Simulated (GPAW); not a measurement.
# PbO (Litharge) (P4/nmm) in GPAW: a series of runs

The runs below take PbO (Litharge) through dielectric tensor, with PBE.

Everything below comes from runs of GPAW 26.7.0. Logs are shortened: lines on timing, memory, paths and dates and some standing lists are left out, and cuts for length are marked. The log counts tension as positive stress, the text compression.

## Step 1: Starting point

Symmetry: P4/nmm, No. 129, tetragonal system. The conventional cell has a = 3.936 Å, b = 3.936 Å, c = 4.942 Å, α = 90.00°, β = 90.00°, γ = 90.00°. Pb (site symmetry 4mm) has 4 O at 2.30 Å as nearest neighbours. Around O (site symmetry -4m2) lie 4 Pb at 2.30 Å.

## Step 2: Dielectric tensor, PBE

run.py

```python
import numpy as np
from ase import Atoms
from ase.dft.bandgap import bandgap
from ase.io import write
from gpaw import GPAW, PW
from gpaw.response.df import DielectricFunction

atoms = Atoms(['Pb', 'Pb', 'O', 'O'],
              cell=[[3.9360744706, 0.0, 0.0],
                    [0.0, 3.9360744706, 0.0],
                    [0.0, 0.0, 4.942288997]],
              scaled_positions=[[0.5, 0.0, 0.76],
                                [0.0, 0.5, 0.24],
                                [0.5, 0.5, 0.0],
                                [0.0, 0.0, 0.0]],
              pbc=True)

calc = GPAW(mode=PW(650),
            xc='PBE',
            kpts={'size': (5, 5, 4), 'gamma': True},
            occupations={'name': 'fermi-dirac', 'width': 0.001},
            nbands=33,
            convergence={'density': 1e-06},
            maxiter=150,
            txt='gpaw.txt')
atoms.calc = calc
energy = atoms.get_potential_energy()
calc.write('gs.gpw')
write('result.traj', atoms)
print(f'Energy: {energy:.6f} eV')
print('Fermi level:', round(calc.get_fermi_level(), 4), 'eV')
print(f'Gap: {bandgap(calc)[0]:.4f} eV, direct: {bandgap(calc, direct=True)[0]:.4f} eV')

for size in [(6, 6, 5)]:
    name = 'x'.join(str(n) for n in size)
    dense = calc.fixed_density(kpts={'size': size, 'gamma': True},
                               nbands=66, convergence={'bands': 60, 'eigenstates': 1e-7},
                               update_fermi_level=True, txt=f'dense-{name}.txt')
    dense.write(f'{name}.gpw', mode='all')
    df = DielectricFunction(f'{name}.gpw', frequencies=np.array([0.0]), hilbert=False, eta=0.001,
                            ecut=80, nbands=60, intraband=False, txt=f'df-{name}.txt')
    for xc in ['RPA']:
        for direction in ['x', 'y', 'z', [0, 1, 1], [1, 0, 1], [1, 1, 0]]:
            e0, e = df.get_macroscopic_dielectric_constant(xc=xc, direction=direction)
            print(f'{name} {xc} {direction}: {e0:.4f} without, {e:.4f} with local fields')
```

Potentials or basis: GPAW PAW data sets (gpaw-data 1.2.1), pw.

Launch:

```bash
$ OMP_NUM_THREADS=1 python run.py
```

gpaw.txt:

```text
__  _  _
 | _ |_)|_||  |
 |__||  | ||/\| - 26.7.0

Input parameters:
  mode=PW(ecut=650.0),
  convergence={'density': 1e-06},
  kpts=MonkhorstPack(size=(5, 5, 4), gamma=True),
  maxiter=150,
  nbands=33,
  occupations=Occupations(name='fermi-dirac', width=0.001),
  xc=XC(name='PBE')

Diagonalizing LCAO Hamiltonian
Converting LCAO to pw mode
   .---------.
  /|         |
 * |         |
 | |  Pb     |
 | |         |
 | |         |
 |Pb---------.
 |/    O    /
 O---------*

Atoms  # Å, Bohr magnetons
|   | symbol |        x |        y |        z |    initial magnetic moments |
|---|--------|----------|----------|----------|-----------------------------|
| 0 |     Pb | 1.968037 | 0.000000 | 3.756140 | ( 0.0000,  0.0000,  0.0000) |
| 1 |     Pb | 0.000000 | 1.968037 | 1.186149 | ( 0.0000,  0.0000,  0.0000) |
| 2 |      O | 1.968037 | 1.968037 | 0.000000 | ( 0.0000,  0.0000,  0.0000) |
| 3 |      O | 0.000000 | 0.000000 | 0.000000 | ( 0.0000,  0.0000,  0.0000) |

Unit cell  # Å
| periodic |        x |        y |        z |  lengths |    angles |
|----------|----------|----------|----------|----------|-----------|
|      yes | 3.936074 | 0.000000 | 0.000000 | 3.936074 | 90.000000 |
|      yes | 0.000000 | 3.936074 | 0.000000 | 3.936074 | 90.000000 |
|      yes | 0.000000 | 0.000000 | 4.942289 | 4.942289 | 90.000000 |

Number of symmetries: 8
Symmetry operations  # r_c * U_cc + t_c -> r_c
|   | kind |            matrix            |
|---|------|------------------------------|
| 0 |  E   |  1, 0, 0,  0, 1, 0,  0, 0, 1 |
| 1 |  σ   |  1, 0, 0,  0,-1, 0,  0, 0, 1 |
| 2 |  C2  |  0, 1, 0,  1, 0, 0,  0, 0,-1 |
| 3 |  S4  |  0, 1, 0, -1, 0, 0,  0, 0,-1 |
| 4 |  S4  |  0,-1, 0,  1, 0, 0,  0, 0,-1 |
| 5 |  C2  |  0,-1, 0, -1, 0, 0,  0, 0,-1 |
| 6 |  σ   | -1, 0, 0,  0, 1, 0,  0, 0, 1 |
| 7 |  C2  | -1, 0, 0,  0,-1, 0,  0, 0, 1 |

BZ-sampling:
  Number of BZ points: 100
  Number of IBZ points: 18

  Monkhorst-Pack size: [5, 5, 4]
  Monkhorst-Pack shift: [0.0, 0.0, 0.125]

K-points  # in reciprocal-cell coordinates
|     |                                coordinates |     weight |
|-----|--------------------------------------------|------------|
|   0 | (  0.00000000,   0.00000000,   0.00000000) | 0.01000000 |
|   1 | (  0.00000000,   0.00000000,   0.25000000) | 0.02000000 |
|   2 | (  0.00000000,   0.00000000,   0.50000000) | 0.01000000 |
|   3 | (  0.20000000,   0.00000000,   0.00000000) | 0.04000000 |
|   4 | (  0.20000000,   0.00000000,   0.25000000) | 0.08000000 |
|   5 | (  0.20000000,   0.00000000,   0.50000000) | 0.04000000 |
|   6 | (  0.20000000,   0.20000000,   0.00000000) | 0.04000000 |
|   7 | (  0.20000000,   0.20000000,   0.25000000) | 0.08000000 |
|   8 | (  0.20000000,   0.20000000,   0.50000000) | 0.04000000 |
|   9 | (  0.40000000,   0.00000000,   0.00000000) | 0.04000000 |
| ... |                                            |            |
|  17 | (  0.40000000,   0.40000000,   0.50000000) | 0.04000000 |

Plane wave coefficients: 2912
Cutoff: 650.0 eV

Spin-components: 1 (collinear spins)
Bands:           33
Projectors:      22
Spin-degeneracy: 2
Datatype:        complex128

Parallelization:
  kpt:    1
  domain: 1
  band:   1

Density:
  Valence electrons: 40.0
  Components: 1
  Grid points: [24 24 30]
  Charge: 0.0  # |e|

Potential:
  Grid points: [24 24 30]

species:
  Pb:
    name:    Lead
    Z:       82.0
    valence: 14
    core:    68
    charge:  0.0  # [|e|]
    compensation charges:
      type: gauss
      rc: 0.38  # [Å]
      lmax: 2
    cutoffs:
      filter: 2.36  # [Å]
      core: 2.43  # [Å]
    projectors
    | kind |    occ | energy [eV] | rcut [Å] |
    |------|--------|-------------|----------|
    |   6s |  2.000 |     -11.969 |    1.259 |
    |   6p |  2.000 |      -3.506 |    1.275 |
    |   5d | 10.000 |     -21.211 |    1.217 |
    |    s |        |      15.243 |    1.259 |
    |    p |        |      23.705 |    1.275 |
    |    d |        |       6.001 |    1.217 |

    Using partial waves for Pb as LCAO basis

  O:
    name:    Oxygen
    Z:       8.0
    valence: 6
    core:    2
    charge:  0.0  # [|e|]
    compensation charges:
      type: gauss
      rc: 0.21  # [Å]
      lmax: 2
    cutoffs:
      filter: 1.17  # [Å]
      core: 0.83  # [Å]
    projectors
    | kind |    occ | energy [eV] | rcut [Å] |
    |------|--------|-------------|----------|
    |   2s |  2.000 |     -23.961 |    0.688 |
    |   2p |  4.000 |      -9.029 |    0.598 |
    |    s |        |       3.251 |    0.688 |
    |    p |        |      18.182 |    0.598 |
    |    d |        |       0.000 |    0.619 |

    Using partial waves for O as LCAO basis

Reference energy: -1138630.631331  # eV

eigensolver:
  PPCG
  Converge bands: occupied
  niter=2

density mixing:
  MSR1-Mixer
  Pratt-step length: 0.05
  Maximum mixing coefficient: 0.75
  Old densities: 10
  SVD Regularization: 0.005
  Good broyden scale: 1.0
  Trust region scale: 1.0
  Backstep threshold: 4.0
  History deletion threshold: 6.0
  Fourier metric: weight=20.0, sigma=0.015

occupation numbers:
  Fermi-Dirac:
    width: 0.0010  # eV

poisson solver:
  ecut: 5200.0  # eV

xc functional:
  name: PBE with 2 nearest neighbor stencil

convergence criteria:
- Maximum integral of absolute [dens]ity change: 1e-06 electrons / valence electron
- Maximum [total energy] change in last 3 cyles: 0.0005 eV / valence electron
- Maximum integral of absolute [eigenst]ate change: 4e-08 eV^2 / valence electron
maximum number of iterations: 150

SCF iterations
|iter     | |      energy | eigst |  dens |
|---------|-|-------------|-------|-------|
|iter:   1| |  -26.271245 | +0.07 |       |
|iter:   2| |  -24.939124 | -1.27 | -0.98 |
|iter:   3| |  -22.294647 | -0.66 | -1.04 |
|iter:   4| |  -22.267474 | -2.64 | -1.52 |
|iter:   5| |  -22.266907 | -2.66 | -1.74 |
|iter:   6| |  -22.267347c| -3.69 | -2.52 |
|iter:   7| |  -22.267544c| -4.81 | -3.00 |
|iter:   8| |  -22.267498c| -5.22 | -3.31 |
|iter:   9| |  -22.267496c| -6.39 | -3.79 |
|iter:  10| |  -22.267496c| -7.26 | -4.42 |
|iter:  11| |  -22.267496c| -7.47c| -4.77 |
|iter:  12| |  -22.267496c| -8.08c| -5.63 |
|iter:  13| |  -22.267496c| -8.61c| -6.37c|

Converged in 13 steps
Energy contributions relative to reference atoms: (reference = -1138630.631331)

Energy contributions:
  Kinetic:          50.271264
  Coulomb:         -47.755339
  Zero:              0.092160
  External:          0.000000
  Xc:              -24.875581
  Entropy:          -0.000000
  Spinorbit:         0.000000
  ----------------------------
  Free energy:     -22.267496
  Extrapolated:    -22.267496

dipole moment: (-27.563303, -27.563303, -27.790337)  # |e|*Ang

Fermi level: 6.346
Eigenvalues  # (at kpt = [0.000, 0.000, 0.000])
| band index |      eig [eV] | occ [0-2] |
|------------|---------------|-----------|
|          0 |       -12.531 |     2.000 |
|        ... |               |           |
|         12 |        -1.114 |     2.000 |
|         13 |        -0.638 |     2.000 |
|         14 |         1.637 |     2.000 |
|         15 |         1.637 |     2.000 |
|         16 |         4.278 |     2.000 |
|         17 |         4.330 |     2.000 |
[... 8 lines left out ...]
|         26 |        13.653 |     0.000 |
|         27 |        14.199 |     0.000 |
|        ... |               |           |
|         32 |        22.607 |     0.000 |

Gap: 1.527 eV
Transition (v -> c):
  (s=0, k=0, n=19, [0.00, 0.00, 0.00]) -> (s=0, k=15, n=20, [0.40, 0.40, 0.00])
Direct/indirect transitions are different
Direct gap: 2.469 eV
Transition at: (s=0, k=0, n=19, [0.00, 0.00, 0.00])
# Writing to gs.gpw (mode='')
```

Run time: 5.2 min. Hardware: 1 thread of Intel Xeon at 2.50GHz (Skylake/Cascade Lake), shared host; peak memory 0.47 GiB.

Results:

```
Free energy                             : -22.2675 eV
Band gap on the k mesh                  : 1.53 eV, indirect (least direct gap 2.47 eV)
Electronic dielectric tensor (diagonal) : 6.50, 6.50, 5.98
```

Electronic dielectric tensor:
```
6.50 0.00 0.00
0.00 6.50 0.00
0.00 0.00 5.98
```

Caveat: the long-wavelength limit can be off by a per cent or two; spin-orbit coupling is left out, which as a rule narrows the gap of such compounds by several tenths of an eV; an odd mesh through Γ misses points on the zone boundary, where band edges often lie.

## Step 3: Dielectric tensor, PBE

This run uses another cell than the first one, of 19.54 Å³/atom, 1.021 times its volume.

run.py, as its differences from that of step 2:

```diff
@@ -8,5 +8,5 @@
 atoms = Atoms(['Pb', 'Pb', 'O', 'O'],
-              cell=[[3.9360744706, 0.0, 0.0],
-                    [0.0, 3.9360744706, 0.0],
-                    [0.0, 0.0, 4.942288997]],
+              cell=[[3.9632206696, 0.0, 0.0],
+                    [0.0, 3.9632206696, 0.0],
+                    [0.0, 0.0, 4.9763748258]],
               scaled_positions=[[0.5, 0.0, 0.76],
```

Potentials or basis: GPAW PAW data sets (gpaw-data 1.2.1), pw.

Launch:

```bash
$ OMP_NUM_THREADS=1 python run.py
```

gpaw.txt:

```text
__  _  _
 | _ |_)|_||  |
 |__||  | ||/\| - 26.7.0

Input parameters:
  mode=PW(ecut=650.0),
  convergence={'density': 1e-06},
  kpts=MonkhorstPack(size=(5, 5, 4), gamma=True),
  maxiter=150,
  nbands=33,
  occupations=Occupations(name='fermi-dirac', width=0.001),
  xc=XC(name='PBE')

Diagonalizing LCAO Hamiltonian
Converting LCAO to pw mode
   .---------.
  /|         |
 * |         |
 | |  Pb     |
 | |         |
 | |         |
 |Pb---------.
 |/    O    /
 O---------*

Atoms  # Å, Bohr magnetons
|   | symbol |        x |        y |        z |    initial magnetic moments |
|---|--------|----------|----------|----------|-----------------------------|
| 0 |     Pb | 1.981610 | 0.000000 | 3.782045 | ( 0.0000,  0.0000,  0.0000) |
| 1 |     Pb | 0.000000 | 1.981610 | 1.194330 | ( 0.0000,  0.0000,  0.0000) |
| 2 |      O | 1.981610 | 1.981610 | 0.000000 | ( 0.0000,  0.0000,  0.0000) |
| 3 |      O | 0.000000 | 0.000000 | 0.000000 | ( 0.0000,  0.0000,  0.0000) |

Unit cell  # Å
| periodic |        x |        y |        z |  lengths |    angles |
|----------|----------|----------|----------|----------|-----------|
|      yes | 3.963221 | 0.000000 | 0.000000 | 3.963221 | 90.000000 |
|      yes | 0.000000 | 3.963221 | 0.000000 | 3.963221 | 90.000000 |
|      yes | 0.000000 | 0.000000 | 4.976375 | 4.976375 | 90.000000 |

Number of symmetries: 8
Symmetry operations  # r_c * U_cc + t_c -> r_c
|   | kind |            matrix            |
|---|------|------------------------------|
| 0 |  E   |  1, 0, 0,  0, 1, 0,  0, 0, 1 |
| 1 |  σ   |  1, 0, 0,  0,-1, 0,  0, 0, 1 |
| 2 |  C2  |  0, 1, 0,  1, 0, 0,  0, 0,-1 |
| 3 |  S4  |  0, 1, 0, -1, 0, 0,  0, 0,-1 |
| 4 |  S4  |  0,-1, 0,  1, 0, 0,  0, 0,-1 |
| 5 |  C2  |  0,-1, 0, -1, 0, 0,  0, 0,-1 |
| 6 |  σ   | -1, 0, 0,  0, 1, 0,  0, 0, 1 |
| 7 |  C2  | -1, 0, 0,  0,-1, 0,  0, 0, 1 |

BZ-sampling:
  Number of BZ points: 100
  Number of IBZ points: 18

  Monkhorst-Pack size: [5, 5, 4]
  Monkhorst-Pack shift: [0.0, 0.0, 0.125]

K-points  # in reciprocal-cell coordinates
|     |                                coordinates |     weight |
|-----|--------------------------------------------|------------|
|   0 | (  0.00000000,   0.00000000,   0.00000000) | 0.01000000 |
|   1 | (  0.00000000,   0.00000000,   0.25000000) | 0.02000000 |
|   2 | (  0.00000000,   0.00000000,   0.50000000) | 0.01000000 |
|   3 | (  0.20000000,   0.00000000,   0.00000000) | 0.04000000 |
|   4 | (  0.20000000,   0.00000000,   0.25000000) | 0.08000000 |
|   5 | (  0.20000000,   0.00000000,   0.50000000) | 0.04000000 |
|   6 | (  0.20000000,   0.20000000,   0.00000000) | 0.04000000 |
|   7 | (  0.20000000,   0.20000000,   0.25000000) | 0.08000000 |
|   8 | (  0.20000000,   0.20000000,   0.50000000) | 0.04000000 |
|   9 | (  0.40000000,   0.00000000,   0.00000000) | 0.04000000 |
| ... |                                            |            |
|  17 | (  0.40000000,   0.40000000,   0.50000000) | 0.04000000 |

Plane wave coefficients: 2961
Cutoff: 650.0 eV

Spin-components: 1 (collinear spins)
Bands:           33
Projectors:      22
Spin-degeneracy: 2
Datatype:        complex128

Parallelization:
  kpt:    1
  domain: 1
  band:   1

Density:
  Valence electrons: 40.0
  Components: 1
  Grid points: [24 24 30]
  Charge: 0.0  # |e|

Potential:
  Grid points: [24 24 30]

species:
  Pb:
    name:    Lead
    Z:       82.0
    valence: 14
    core:    68
    charge:  0.0  # [|e|]
    compensation charges:
      type: gauss
      rc: 0.38  # [Å]
      lmax: 2
    cutoffs:
      filter: 2.36  # [Å]
      core: 2.43  # [Å]
    projectors
    | kind |    occ | energy [eV] | rcut [Å] |
    |------|--------|-------------|----------|
    |   6s |  2.000 |     -11.969 |    1.259 |
    |   6p |  2.000 |      -3.506 |    1.275 |
    |   5d | 10.000 |     -21.211 |    1.217 |
    |    s |        |      15.243 |    1.259 |
    |    p |        |      23.705 |    1.275 |
    |    d |        |       6.001 |    1.217 |

    Using partial waves for Pb as LCAO basis

  O:
    name:    Oxygen
    Z:       8.0
    valence: 6
    core:    2
    charge:  0.0  # [|e|]
    compensation charges:
      type: gauss
      rc: 0.21  # [Å]
      lmax: 2
    cutoffs:
      filter: 1.17  # [Å]
      core: 0.83  # [Å]
    projectors
    | kind |    occ | energy [eV] | rcut [Å] |
    |------|--------|-------------|----------|
    |   2s |  2.000 |     -23.961 |    0.688 |
    |   2p |  4.000 |      -9.029 |    0.598 |
    |    s |        |       3.251 |    0.688 |
    |    p |        |      18.182 |    0.598 |
    |    d |        |       0.000 |    0.619 |

    Using partial waves for O as LCAO basis

Reference energy: -1138630.631331  # eV

eigensolver:
  PPCG
  Converge bands: occupied
  niter=2

density mixing:
  MSR1-Mixer
  Pratt-step length: 0.05
  Maximum mixing coefficient: 0.75
  Old densities: 10
  SVD Regularization: 0.005
  Good broyden scale: 1.0
  Trust region scale: 1.0
  Backstep threshold: 4.0
  History deletion threshold: 6.0
  Fourier metric: weight=20.0, sigma=0.015

occupation numbers:
  Fermi-Dirac:
    width: 0.0010  # eV

poisson solver:
  ecut: 5200.0  # eV

xc functional:
  name: PBE with 2 nearest neighbor stencil

convergence criteria:
- Maximum integral of absolute [dens]ity change: 1e-06 electrons / valence electron
- Maximum [total energy] change in last 3 cyles: 0.0005 eV / valence electron
- Maximum integral of absolute [eigenst]ate change: 4e-08 eV^2 / valence electron
maximum number of iterations: 150

SCF iterations
|iter     | |      energy | eigst |  dens |
|---------|-|-------------|-------|-------|
|iter:   1| |  -26.369926 | +0.07 |       |
|iter:   2| |  -25.010333 | -1.25 | -0.97 |
|iter:   3| |  -22.348413 | -0.66 | -1.03 |
|iter:   4| |  -22.319426 | -2.64 | -1.51 |
|iter:   5| |  -22.318122 | -2.64 | -1.73 |
|iter:   6| |  -22.318413c| -3.67 | -2.52 |
|iter:   7| |  -22.318638c| -4.80 | -2.99 |
|iter:   8| |  -22.318587c| -5.12 | -3.37 |
|iter:   9| |  -22.318584c| -6.38 | -3.76 |
|iter:  10| |  -22.318584c| -7.17 | -4.38 |
|iter:  11| |  -22.318584c| -7.57c| -4.72 |
|iter:  12| |  -22.318584c| -8.19c| -5.61 |
|iter:  13| |  -22.318584c| -8.72c| -6.37c|

Converged in 13 steps
Energy contributions relative to reference atoms: (reference = -1138630.631331)

Energy contributions:
  Kinetic:          46.653025
  Coulomb:         -44.877790
  Zero:              0.103201
  External:          0.000000
  Xc:              -24.197020
  Entropy:          -0.000000
  Spinorbit:         0.000000
  ----------------------------
  Free energy:     -22.318584
  Extrapolated:    -22.318584

dipole moment: (-27.757762, -27.757762, -27.987457)  # |e|*Ang

Fermi level: 6.060
Eigenvalues  # (at kpt = [0.000, 0.000, 0.000])
| band index |      eig [eV] | occ [0-2] |
|------------|---------------|-----------|
|          0 |       -12.588 |     2.000 |
|        ... |               |           |
|         12 |        -1.289 |     2.000 |
|         13 |        -0.857 |     2.000 |
|         14 |         1.524 |     2.000 |
|         15 |         1.524 |     2.000 |
|         16 |         4.104 |     2.000 |
|         17 |         4.167 |     2.000 |
[... 8 lines left out ...]
|         26 |        13.361 |     0.000 |
|         27 |        13.928 |     0.000 |
|        ... |               |           |
|         32 |        22.151 |     0.000 |

Gap: 1.561 eV
Transition (v -> c):
  (s=0, k=0, n=19, [0.00, 0.00, 0.00]) -> (s=0, k=15, n=20, [0.40, 0.40, 0.00])
Direct/indirect transitions are different
Direct gap: 2.431 eV
Transition at: (s=0, k=0, n=19, [0.00, 0.00, 0.00])
# Writing to gs.gpw (mode='')
```

Wall time 6.1 min (1 thread of Intel Xeon at 2.50GHz (Skylake/Cascade Lake), shared host); peak memory 0.48 GiB.

What came out:

```
Free energy                             : -22.3186 eV
Band gap on the k mesh                  : 1.56 eV, indirect (least direct gap 2.43 eV)
Electronic dielectric tensor (diagonal) : 6.48, 6.48, 5.94
```

Electronic dielectric tensor:
```
6.48 0.00 0.00
0.00 6.48 0.00
0.00 0.00 5.94
```

Caveat: the long-wavelength limit can be off by a per cent or two; spin-orbit coupling is left out, which as a rule narrows the gap of such compounds by several tenths of an eV; an odd mesh through Γ misses points on the zone boundary, where band edges often lie.
